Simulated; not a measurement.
# TiCo$_{3}$: a faulty run and its cure

Someone meant to compute TiCo$_{3}$ with PBE, plane waves and PAW and wrote this input.

```yaml
crystal:
  lattice:
    - [3.614, 0.0, 0.0]
    - [0.0, 3.614, 0.0]
    - [0.0, 0.0, 3.614]
  atoms:
    - { symbol: Ti, position: [0.0, 0.0, 0.0], spin: -0.44 }
    - { symbol: Co, position: [0.0, 0.5, 0.5], spin: 1.23 }
    - { symbol: Co, position: [0.5, 0.0, 0.5], spin: 1.23 }
    - { symbol: Co, position: [0.5, 0.5, 0.0], spin: 1.23 }
basis:
  ecutwfc: 90
kpoints:
  mp_grid: { grid: [12, 12, 12] }
hamiltonian:
  xc: pbe
scf:
  occupations: { method: gaussian, width: 0.1 }
  max_iter: 74
output:
  forces: true
  stress: true
  eigenvalues: true
  populations: true
magnetization:
  spin_polarized: true
```

Command:

```bash
dft run input.yaml --threads 1 --pin off --max-ram 2560MiB --backend cpu --events-out ev --progress --plain --runs-dir out
```

From the log (HF is the Harris–Foulkes energy, dr2 the density residual in eV):

```text
Warning: basis.ecutwfc = 90 eV is below the records' recommended 420 eV, and the density's cutoff is lower with it unless basis.ecutrho_ratio is high enough to keep the records' density cutoff: compare with a run at a higher cutoff
Pseudopotential: Ti, paw, valence charge 12, recommended cutoff 420 eV (normal)
Pseudopotential: Co, paw, valence charge 17, recommended cutoff 420 eV (normal)
Crystal: 4 atoms, lattice volume = 47.202 Å³
Basis set: ecut = 90 eV, 81 PW (Γ), exchange–correlation on 24×24×24 points (8 copies of the dense FFT grid, shifted against one another)
Bands: 41, of which v1, the nominal top of the filled ones, is band 32 counted from 1 (31 counted from 0)
Symmetry: 48 space group operations
Space group: Pm-3m (ITA 221), of the structure as read, at distance tolerance 3.6e-5 Å
k-points: 84 of 1728
Initial density: superposition of atomic densities
Starting moments: Σ|m| = 4.13 μB on 4 of 4 sites
SCF iter   1: HF=-16954.215524 eV  Δρ=1.50e0 (↑1.50e0 ↓1.24e0) dr2=1.84e3  dr2_m=8.51e0  M=0.083 μB ∫|m|=0.134 μB
spin=Collinear: Kerker preconditioning applied to the charge; magnetization (m = ρ↑ − ρ↓) channel mixes plain (no charge-response kernel on spin).
SCF iter   2: HF=-16372.760544 eV  Δρ=1.08e0 (↑1.08e0 ↓9.00e-1) dr2=9.96e2  dr2_m=4.10e0  M=0.148 μB ∫|m|=0.216 μB
SCF iter   3: HF=-15681.399404 eV  Δρ=1.09e-1 (↑1.09e-1 ↓1.05e-1) dr2=1.78e1  dr2_m=7.13e-3  M=0.035 μB ∫|m|=0.051 μB
SCF iter   4: HF=-15687.174535 eV  Δρ=3.18e-2 (↑3.18e-2 ↓2.85e-2) dr2=6.38e-1  dr2_m=2.69e-3  M=-0.000 μB ∫|m|=0.007 μB
   ...
SCF iter  13: HF=-15693.817461 eV  Δρ=1.40e-5 (↑1.29e-5 ↓1.40e-5) dr2=2.60e-7  dr2_m=3.20e-9  M=-0.000 μB ∫|m|=0.000 μB
SCF iter  14: HF=-15693.817462 eV  Δρ=1.91e-6 (↑1.91e-6 ↓1.91e-6) dr2=4.01e-9  dr2_m=1.19e-10  M=0.000 μB ∫|m|=0.000 μB
SCF iter  15: F=-15693.817462 eV  HF=-15693.817462 eV  Δρ=1.19e-6 (↑1.19e-6 ↓1.13e-6) dr2=1.88e-9  dr2_m=2.75e-11  M=0.000 μB ∫|m|=0.000 μB
Error: refused after 15 iterations: one_centre_occupation = 2.19e0 (threshold 2.00e0); read on the Co atom at site 2 (counted from 0), in its partial waves of l = 1. The loop had accepted its state. The figure is how many electrons the atom's PAW partial-wave expansion lays in one spin orbital inside its sphere …
```

**Question.** What is wrong, and how is it cured?

**Answer.** The fault is a cutoff far under the potentials' need. The plane waves can't represent the pseudo-wavefunctions. The cure is the recommended cutoff.

The change to the input (which also takes the iteration limit and starting moments of the reference run):

```diff
 crystal:
   atoms:
-    - { symbol: Ti, position: [0.0, 0.0, 0.0], spin: -0.44 }
-    - { symbol: Co, position: [0.0, 0.5, 0.5], spin: 1.23 }
-    - { symbol: Co, position: [0.5, 0.0, 0.5], spin: 1.23 }
-    - { symbol: Co, position: [0.5, 0.5, 0.0], spin: 1.23 }
+    - { symbol: Ti, position: [0.0, 0.0, 0.0], spin: -0.43 }
+    - { symbol: Co, position: [0.0, 0.5, 0.5], spin: 1.24 }
+    - { symbol: Co, position: [0.5, 0.0, 0.5], spin: 1.24 }
+    - { symbol: Co, position: [0.5, 0.5, 0.0], spin: 1.24 }
 basis:
-  ecutwfc: 90
+  ecutwfc: 420
 scf:
-  max_iter: 74
```

Result of the mended run: site moments (μB) Ti -0.40, Co +1.12 (×3), no gap.

The mended run took 71 s on 1 thread of Intel(R) Xeon(R) Processor @ 2.50GHz (Skylake/Cascade Lake), on a shared host, peak memory 0.61 GiB.